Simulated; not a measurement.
**Calculated with an electronic-structure code: Yb2S3, settings compared**

input.yaml:

```yaml
crystal:
  lattice:
    - [3.147933, -5.949178, 0.0]
    - [0.0, 3.807429, -5.550282]
    - [4.047615, 5.949178, 0.0]
  atoms:
    - { symbol: S, position: [0.55, 0.75, 0.75] }
    - { symbol: S, position: [0.25, 0.05, 0.75] }
    - { symbol: S, position: [0.95, 0.45, 0.75] }
    - { symbol: S, position: [0.45, 0.25, 0.25] }
    - { symbol: S, position: [0.75, 0.95, 0.25] }
    - { symbol: S, position: [0.05, 0.55, 0.25] }
    - { symbol: Yb, position: [0.35, 0.65, 0.05] }
    - { symbol: Yb, position: [0.15, 0.85, 0.45] }
    - { symbol: Yb, position: [0.65, 0.35, 0.95] }
    - { symbol: Yb, position: [0.85, 0.15, 0.55] }
  symmetry: { tolerance: 0.0003 }
kpoints:
  mp_grid: { grid: [3, 3, 3], shift: [0, 0, 0] }
magnetization:
  spin_polarized: false
scf:
  occupations: { method: fermi_dirac }
hamiltonian:
  pseudopotentials: { kind: paw }
  xc: pbe
basis:
  ecutwfc: 420
output:
  forces: true
  stress: true
  eigenvalues: true
```

Run with:

```bash
dft run input.yaml --threads 1 --pin off --max-ram 2560MiB --backend cpu --events-out ev --progress --plain --runs-dir out
```

Origin of the cell: a database entry, scaled a little.

The smearing width isn't typed, so it takes its default of 0.1 eV.

Output of this run (shortened):

```
Warning: crystal.lattice misses the space group found at crystal.symmetry.tolerance 3.0e-4 in a digit that the deck types, which is why this is a warning: making the lattice exact moves one o […]
Pseudopotentials: kind: paw
Pseudopotential: S, paw, valence charge 6, recommended cutoff 420 eV (normal), S.paw
Pseudopotential: Yb, paw, valence charge 24, recommended cutoff 420 eV (normal), Yb.paw
Functional definition: PBE
  exchange = pbe_x(kappa = kappa, mu = beta*pi^2/3)
  correlation = pbe_c(beta = beta)
Crystal: 10 atoms, lattice volume = 237.594 Å³
Basis set: ecut = 420 eV, 4629 PW (Γ), exchange–correlation on 90×90×100 points (8 copies of the dense FFT grid, shifted against one another)
Bands: 80, of which v1, the nominal top of the filled ones, is band 66 counted from 1 (65 counted from 0)
Symmetry: 12 space group operations
Space group: R-3c (ITA 167), of the structure as read, at distance tolerance 1.9e-3 Å
[… 5 lines left out …]
Initial density: superposition of atomic densities (neutral atoms: chi_scale 0, normalization atom), corrected by the library's trained network
Functional: x = pbe(κ = 0.804, μ = 0.219515), c = pbe(β = 0.066725)
SCF iter   1: F=—  HF=-60608.894059 eV  Δρ=5.35e-3  dr2=6.89e-2  defer=20
SCF iter   2: F=—  HF=-60608.888579 eV  Δρ=2.98e-3  dr2=2.25e-2  defer=24
SCF iter   3: F=—  HF=-60608.889500 eV  Δρ=1.96e-3  dr2=4.03e-3  defer=24
SCF iter   4: F=—  HF=-60608.887307 eV  Δρ=1.14e-3  dr2=2.79e-3  defer=24
SCF iter   5: F=—  HF=-60608.887040 eV  Δρ=5.76e-4  dr2=7.37e-4  defer=24
SCF iter   6: F=—  HF=-60608.886962 eV  Δρ=1.44e-4  dr2=4.46e-5  defer=24
SCF iter   7: F=—  HF=-60608.886865 eV  Δρ=1.16e-5  dr2=2.65e-7  defer=24
SCF iter   8: F=-60608.886865 eV  HF=-60608.886865 eV  Δρ=5.96e-6  dr2=8.57e-8
SCF 1 converged in 8 iterations: F = -60608.886865 eV  dr2 = 8.57e-8
SCF converged after 8 iterations
Free energy (F): -60608.886865 eV
Harris-Foulkes:  -60608.886865 eV  (|F-HF|=9.69e-8)
Internal energy: -60608.171188 eV  (E = F + TS)
E sigma→0 (E₀):  -60608.529027 eV
Entropy (-TS):   -0.715677 eV (-71.568 meV/atom)
Fermi energy:    8.146230 eV
--- Per-component energies (eV) ---
  E_band       = -118.152976
  E_kinetic    = 2106.353681
  E_local      = -27928.882780  (includes V_loc(G=0)·N_el)
  E_nonlocal   = 2265.147535
  E_hartree    = 12136.759191
  E_xc         = -1261.137295
  E_vxc        = -1370.982988  (∫ρ·V_xc dr)
  E_paw        = -32956.510795  (= ΣΔE_a)
  E_vpaw       = 536.749270  (= ΣTr[D̂ρ^β])
  E_aug_tail   = 0.000020  (compensation charges beyond the density's cutoff)
  E_ewald      = -14969.900746
  E_smearing   = -0.715677  (= −TS)
  Σ components = -60608.886865   (vs F -60608.886865, Δ=0.00e0)
--- Forces (eV/Å), atoms counted from 1 ---
  atom   1  S      0.029484    -0.055721     0.000000
  atom   2  S     -0.000000     0.035661    -0.051985
  atom   3  S     -0.029484     0.020060     0.051985
[… 2 lines left out …]
  atom   6  S      0.029484    -0.020060    -0.051985
  atom   7  Yb    -0.070339    -0.037219    -0.025532
  atom   8  Yb     0.070339     0.037219     0.025532
  atom   9  Yb     0.070339     0.037219     0.025532
  atom  10  Yb    -0.070339    -0.037219    -0.025532
  max |Σ_I F_I| component: 6.94e-18 eV/Å
--- Stress (GPa, compression-positive) ---
        2.991527      -0.300971      -0.206463
       -0.300971       3.401067      -0.109247
       -0.206463      -0.109247       3.485380
  P = ⅓ Tr σ = 3.2927 GPa (32.927 kbar)
```

The same input was run again with these changes:

1. `basis.ecutwfc` 420 → "600 eV"
2. `scf.eigensolver.kind` default → davidson; `total_charge` default → 1
3. `scf.lower_state_search` default → "off"; `scf.eigensolver.kind` default → davidson; `basis.precision` default → f64; `total_charge` default → 1
4. `basis.ecutwfc` 420 → "400 K"; `scf.max_iter` default → 75

```tsv
run	end	SCF iterations	P (GPa)	max force component (eV/Å)	moment (μB)	ΔE(σ→0) (meV/atom)
base	converged	8	3.29	0.070	–	0
1	converged	11	3.29	0.070	–	-0.46
2	converged	17	–	0.036	–	–
3	converged	17	–	0.036	–	–
4	input refused	0	–	–	–	–
```

Energies are compared only where functional, datasets, charge and starting cell are the same.

Caveats of the base run: f shells without a U or exact exchange are poorly placed; no spin polarisation, so a magnetic state may lie lower; no spin-orbit coupling, though heavy elements are present; the k mesh is coarse if the cell is a metal.

Run 2: charged cell with a uniform background, whose pressure depends on convention.
Run 3: charged cell with a uniform background, whose pressure depends on convention.

The base run took 6.7 s on 1 thread of Arm Neoverse V2, with other jobs on the host, peak memory 0.49 GiB, from the program's own first density.
